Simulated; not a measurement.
Crystal: MnBr2.

```
Br Mn
1.0
     3.82000    0.00000    0.00000
    -1.91000    3.30822    0.00000
     0.00000    0.00000    6.19000
Br Mn
2 1
Direct
  0.66667 0.33333 0.75000
  0.33333 0.66667 0.25000
  0.00000 0.00000 0.00000
```

```yaml
Program: an electronic-structure code
Task: single point
Functional: PBEsol
Potentials_or_basis: all-electron LAPW, scalar-relativistic
Cutoff: 235 eV (chosen from the basis error)
Basis_error_allowed: 0.001 eV/atom
k_mesh: 8 × 8 × 5
Occupations: fermi-dirac, width 0.05 eV
Spin: collinear spin, ferromagnetic start
Starting_moments: "[0.0, 0.0, 4.0] μB"
```

On this cell: pressure -1.4 GPa; largest force 0.399 eV/Å; net moment 5.00 μB per cell; site moments Br +0.12; Mn +4.55 μB; band gap on the k mesh 1.36 eV, indirect (least direct gap 1.44 eV).

The same run follows on a disturbed copy (atoms moved at random, drawn with an rms of 0.05 Å):

```
Br Mn
1.0
     3.82000    0.00000    0.00000
    -1.91000    3.30822    0.00000
     0.00000    0.00000    6.19000
Br Mn
2 1
Direct
  0.66800 0.34008 0.75358
  0.34828 0.68237 0.24341
  0.99953 0.99241 0.99940
```

Problem. What changes?

Solution. The energy moves by -4.6 meV/atom; pressure -0.6 GPa; largest force 0.224 eV/Å; net moment 5.00 μB per cell; site moments Br +0.12; Mn +4.52 μB; band gap on the k mesh 1.31 eV, indirect (least direct gap 1.39 eV).

Forces in eV/Å, atoms in the order of the input:
```
Br   0.032 -0.044  0.217
Br  -0.036 -0.091 -0.172
Mn   0.003  0.134 -0.045
```

Stress tensor (GPa, compression positive):
```
-0.74  0.01 -0.18
 0.01 -0.73 -0.11
-0.18 -0.11 -0.43
```

Caveats: an odd mesh through Γ misses points on the zone boundary, where band edges often lie; the cell's inner coordinates are idealised or old, which leaves forces on the atoms; this functional lacks dispersion, which binds the layers, so the pressure and a relaxed spacing across them are unreliable (some runs).

Cost: of two timed runs behind this (PBEsol single point; inputs of 3 atoms), the shorter needed 13 s of wall time and the longer 93 s, on 4 threads of Arm Neoverse V2. Launch command: `dft run input.yaml --threads 4 --pin off --max-ram 12288MiB --backend cpu --events-out ev --progress --plain --runs-dir out`. The hosts were shared, so the times are rough. The program was a development build.
